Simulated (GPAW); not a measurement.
# HfRu (Pm-3m) in GPAW: convergence with k mesh

Aim: find how far k mesh must go before the results for HfRu settle, at revPBE+D3(op). This setting moves, with any that are tied to it; all else stays.

Everything below comes from runs of GPAW 26.7.0. Logs are shortened: lines on timing, memory, paths and dates and some standing lists are left out, and cuts for length are marked. The log counts tension as positive stress, the text compression.

### 1 The structure

It takes space group Pm-3m (No. 221, cubic). Conventional cell: a = 3.233 Å, b = 3.233 Å, c = 3.233 Å, α = 90.00°, β = 90.00°, γ = 90.00°. Hf (site symmetry m-3m) has 8 Ru at 2.80 Å as nearest neighbours. Ru (site symmetry m-3m) has 8 Hf at 2.80 Å as nearest neighbours.

### 2 With k mesh 2 × 2 × 2

File run.py:

```python
import json
import numpy as np
import spglib
from ase.calculators.mixing import SumCalculator
from ase.constraints import FixSymmetry
from ase.filters import FrechetCellFilter
from ase.io import write
from ase.optimize import BFGS
from ase.spacegroup import crystal
from ase.stress import full_3x3_to_voigt_6_stress, voigt_6_to_full_3x3_strain, voigt_6_to_full_3x3_stress
from ase.units import GPa
from dftd3.ase import DFTD3
from gpaw import GPAW, PW

# Hf 1a
# Ru 1b
atoms = crystal(['Hf', 'Ru'],
                basis=[[0.0, 0.0, 0.0],
                       [0.5, 0.5, 0.5]],
                spacegroup=221, setting=1,  # Pm-3m
                cellpar=[3.233, 3.233, 3.233, 90.0, 90.0, 90.0],
                primitive_cell=True)

calc = GPAW(mode=PW(450),
            xc='revPBE',
            kpts={'size': (2, 2, 2), 'gamma': True},
            occupations={'name': 'fermi-dirac', 'width': 0.05},
            setups={'Ru': '8'},
            nbands=-13,
            convergence={'density': 1e-06, 'eigenstates': 1e-09},
            maxiter=150,
            symmetry={'tolerance': 0.001},
            txt='gpaw.txt')
atoms.calc = SumCalculator([calc, DFTD3(method='revpbe', damping='d3op')])
atoms.set_constraint(FixSymmetry(atoms))
BFGS(FrechetCellFilter(atoms), trajectory='relax.traj', logfile='-').run(fmax=0.005, steps=40)
atoms.set_constraint()
energy = atoms.get_potential_energy()
forces = atoms.get_forces()
stress = atoms.get_stress()
calc.write('gs.gpw')
write('result.traj', atoms)
print('Cell:', atoms.cell.cellpar().round(4))
print(atoms.get_scaled_positions().round(5))

gpts = tuple(int(n) for n in calc.get_number_of_grid_points())
cell = atoms.cell[:].T
dataset = spglib.get_symmetry((atoms.cell[:], atoms.get_scaled_positions(), atoms.numbers), symprec=1e-4)
rotations = [cell @ w @ np.linalg.inv(cell) for w in dataset['rotations']]
strains, clamped, relaxed = [], [], []
for v in [0, 3]:
    for e in (-0.005, 0.005):
        voigt = np.zeros(6)
        voigt[v] = e
        F = voigt_6_to_full_3x3_strain(voigt)
        a = atoms.copy()
        a.set_cell(atoms.cell[:] @ F, scale_atoms=True)
        c = GPAW(mode=PW(450),
                 xc='revPBE',
                 kpts={'size': (2, 2, 2), 'gamma': True},
                 occupations={'name': 'fermi-dirac', 'width': 0.05},
                 setups={'Ru': '8'},
                 nbands=-13,
                 convergence={'density': 1e-06, 'eigenstates': 1e-09},
                 maxiter=150,
                 symmetry={'tolerance': 0.001},
                 gpts=gpts,
                 txt=f'strain-{v}{e:+.3f}.txt')
        a.calc = SumCalculator([c, DFTD3(method='revpbe', damping='d3op')])
        s0 = s1 = a.get_stress() - stress
        BFGS(a, logfile=None).run(fmax=0.003, steps=25)
        s1 = a.get_stress() - stress
        print(v, e, 'clamped', (s0 / GPa).round(3), 'relaxed', (s1 / GPa).round(3), flush=True)
        for R in rotations:  # images under the point group
            eps = R @ (F - np.eye(3)) @ R.T
            strains.append(full_3x3_to_voigt_6_stress(eps) * [1, 1, 1, 2, 2, 2])
            for s, rows in ((s0, clamped), (s1, relaxed)):
                rows.append(full_3x3_to_voigt_6_stress(R @ voigt_6_to_full_3x3_stress(s) @ R.T))

C0, C = (np.linalg.lstsq(np.array(strains), np.array(s), rcond=None)[0].T / GPa for s in (clamped, relaxed))
print('Clamped-ion Cij (GPa):')
print(C0.round(1))
print('Relaxed-ion Cij (GPa):')
print(C.round(1))
json.dump({'clamped': C0.tolist(), 'relaxed': C.tolist()}, open('elastic.json', 'w'))
```

Potentials or basis: the program's PAW data sets (release 1.2.1) made for this functional, other valence, pw.

On the command line:

```console
OMP_NUM_THREADS=1 python run.py
```

Run time: 25 s. Hardware: 1 thread of Arm Neoverse V1, shared host; peak memory 0.19 GiB.

What came out:

```yaml
Free_energy: -17.1775 eV
Relaxed_volume: 16.67 Å³/atom
Relaxed_cell: a = 3.219 Å, b = 3.219 Å, c = 3.219 Å, α = 90.00°, β = 90.00°, γ = 90.00°
Space_group_after_relaxing_to_0.05_Å: Pm-3m (No. 221)
Pressure_after_relaxing: 0.0 GPa
Band_gap_on_the_k_mesh: none (metal or under the smearing width)
Elastic_constants_C11_C12_C44: 157, 209, 94 GPa
Voigt_bulk_modulus: 192 GPa
Dispersion_energy_per_atom: -0.749 eV
```

### 3 With k mesh 3 × 3 × 3

run.py: that of step 2 with these lines changed.

```diff
@@ -25,3 +25,3 @@
             xc='revPBE',
-            kpts={'size': (2, 2, 2), 'gamma': True},
+            kpts={'size': (3, 3, 3), 'gamma': True},
             occupations={'name': 'fermi-dirac', 'width': 0.05},
@@ -59,3 +59,3 @@
                  xc='revPBE',
-                 kpts={'size': (2, 2, 2), 'gamma': True},
+                 kpts={'size': (3, 3, 3), 'gamma': True},
                  occupations={'name': 'fermi-dirac', 'width': 0.05},
```

Potentials or basis: the program's PAW data sets (release 1.2.1) made for this functional, other valence, pw.

On the command line:

```console
OMP_NUM_THREADS=1 python run.py
```

It took 20 s on 1 thread of Arm Neoverse V1, shared host; peak memory 0.18 GiB.

Results:

| Quantity | Value |
| --- | --- |
| Free energy | -18.9936 eV |
| Relaxed volume | 16.92 Å³/atom |
| Relaxed cell | a = 3.234 Å, b = 3.234 Å, c = 3.234 Å, α = 90.00°, β = 90.00°, γ = 90.00° |
| Space group after relaxing (to 0.05 Å) | Pm-3m (No. 221) |
| Pressure after relaxing | 0.0 GPa |
| Band gap on the k mesh | 0.98 eV, direct |
| Elastic constants C11, C12, C44 | 470, 88, 76 GPa |
| Voigt bulk modulus | 216 GPa |
| Bulk modulus (Hill) | 216 GPa |
| Shear modulus (Hill) | 111 GPa |
| Young's modulus | 284 GPa |
| Poisson's ratio (from the elastic constants) | 0.28 |
| Dispersion energy per atom | -0.737 eV |

### 4 With k mesh 4 × 4 × 4

run.py: that of step 3 with these lines changed.

```diff
@@ -25,3 +25,3 @@
             xc='revPBE',
-            kpts={'size': (3, 3, 3), 'gamma': True},
+            kpts={'size': (4, 4, 4), 'gamma': True},
             occupations={'name': 'fermi-dirac', 'width': 0.05},
@@ -59,3 +59,3 @@
                  xc='revPBE',
-                 kpts={'size': (3, 3, 3), 'gamma': True},
+                 kpts={'size': (4, 4, 4), 'gamma': True},
                  occupations={'name': 'fermi-dirac', 'width': 0.05},
```

On the command line:

```console
OMP_NUM_THREADS=1 python run.py
```

It took 37 s on 1 thread of Arm Neoverse V1, shared host; peak memory 0.21 GiB.

The run converged. Its results:

| Property | Result |
| --- | --- |
| Free energy | -18.6526 eV |
| Relaxed volume | 16.92 Å³/atom |
| Relaxed cell | a = 3.234 Å, b = 3.234 Å, c = 3.234 Å, α = 90.00°, β = 90.00°, γ = 90.00° |
| Space group after relaxing (to 0.05 Å) | Pm-3m (No. 221) |
| Pressure after relaxing | 0.0 GPa |
| Band gap on the k mesh | none (metal or under the smearing width) |
| Elastic constants C11, C12, C44 | 370, 132, 104 GPa |
| Voigt bulk modulus | 211 GPa |
| Bulk modulus (Hill) | 211 GPa |
| Shear modulus (Hill) | 110 GPa |
| Young's modulus | 280 GPa |
| Poisson's ratio (from the elastic constants) | 0.28 |
| Dispersion energy per atom | -0.737 eV |

### 5 With k mesh 5 × 5 × 5

run.py: that of step 4 with these lines changed.

```diff
@@ -25,3 +25,3 @@
             xc='revPBE',
-            kpts={'size': (4, 4, 4), 'gamma': True},
+            kpts={'size': (5, 5, 5), 'gamma': True},
             occupations={'name': 'fermi-dirac', 'width': 0.05},
@@ -59,3 +59,3 @@
                  xc='revPBE',
-                 kpts={'size': (4, 4, 4), 'gamma': True},
+                 kpts={'size': (5, 5, 5), 'gamma': True},
                  occupations={'name': 'fermi-dirac', 'width': 0.05},
```

On the command line:

```console
OMP_NUM_THREADS=1 python run.py
```

It took 41 s on 1 thread of Arm Neoverse V1, shared host; peak memory 0.2 GiB.

The run converged. Its results:

```
Free energy                                  : -18.8320 eV
Relaxed volume                               : 16.82 Å³/atom
Relaxed cell                                 : a = 3.228 Å, b = 3.228 Å, c = 3.228 Å, α = 90.00°, β = 90.00°, γ = 90.00°
Space group after relaxing (to 0.05 Å)       : Pm-3m (No. 221)
Pressure after relaxing                      : 0.0 GPa
Band gap on the k mesh                       : none (metal or under the smearing width)
Elastic constants C11, C12, C44              : 362, 125, 79 GPa
Voigt bulk modulus                           : 204 GPa
Bulk modulus (Hill)                          : 204 GPa
Shear modulus (Hill)                         : 93 GPa
Young's modulus                              : 242 GPa
Poisson's ratio (from the elastic constants) : 0.30
Dispersion energy per atom                   : -0.742 eV
```

### 6 With k mesh 6 × 6 × 6

run.py: that of step 5 with these lines changed.

```diff
@@ -25,3 +25,3 @@
             xc='revPBE',
-            kpts={'size': (5, 5, 5), 'gamma': True},
+            kpts={'size': (6, 6, 6), 'gamma': True},
             occupations={'name': 'fermi-dirac', 'width': 0.05},
@@ -59,3 +59,3 @@
                  xc='revPBE',
-                 kpts={'size': (5, 5, 5), 'gamma': True},
+                 kpts={'size': (6, 6, 6), 'gamma': True},
                  occupations={'name': 'fermi-dirac', 'width': 0.05},
```

Potentials or basis: the program's PAW data sets (release 1.2.1) made for this functional, other valence, pw.

On the command line:

```console
OMP_NUM_THREADS=1 python run.py
```

It took 74 s on 1 thread of Arm Neoverse V1, shared host; peak memory 0.25 GiB.

It converged, with:

```
Free energy                                  : -18.7252 eV
Relaxed volume                               : 16.91 Å³/atom
Relaxed cell                                 : a = 3.234 Å, b = 3.234 Å, c = 3.234 Å, α = 90.00°, β = 90.00°, γ = 90.00°
Space group after relaxing (to 0.05 Å)       : Pm-3m (No. 221)
Pressure after relaxing                      : 0.0 GPa
Band gap on the k mesh                       : none (metal or under the smearing width)
Elastic constants C11, C12, C44              : 352, 134, 89 GPa
Voigt bulk modulus                           : 206 GPa
Bulk modulus (Hill)                          : 206 GPa
Shear modulus (Hill)                         : 96 GPa
Young's modulus                              : 250 GPa
Poisson's ratio (from the elastic constants) : 0.30
Dispersion energy per atom                   : -0.738 eV
```

### 7 With k mesh 7 × 7 × 7

run.py: that of step 6 with these lines changed.

```diff
@@ -25,3 +25,3 @@
             xc='revPBE',
-            kpts={'size': (6, 6, 6), 'gamma': True},
+            kpts={'size': (7, 7, 7), 'gamma': True},
             occupations={'name': 'fermi-dirac', 'width': 0.05},
@@ -59,3 +59,3 @@
                  xc='revPBE',
-                 kpts={'size': (6, 6, 6), 'gamma': True},
+                 kpts={'size': (7, 7, 7), 'gamma': True},
                  occupations={'name': 'fermi-dirac', 'width': 0.05},
```

On the command line:

```console
OMP_NUM_THREADS=1 python run.py
```

Run time: 68 s. Hardware: 1 thread of Arm Neoverse V1, shared host; peak memory 0.23 GiB.

It converged, with:

* Free energy: -18.7899 eV
* Pressure after relaxing: 0.0 GPa
* Band gap on the k mesh: none (metal or under the smearing width)
* Elastic constants C11, C12, C44: 386, 119, 87 GPa
* Voigt bulk modulus: 208 GPa
* Bulk modulus (Hill): 208 GPa
* Shear modulus (Hill): 104 GPa
* Young's modulus: 267 GPa
* Poisson's ratio (from the elastic constants): 0.29
* Dispersion energy per atom: -0.738 eV

[end of part 1 of 2]
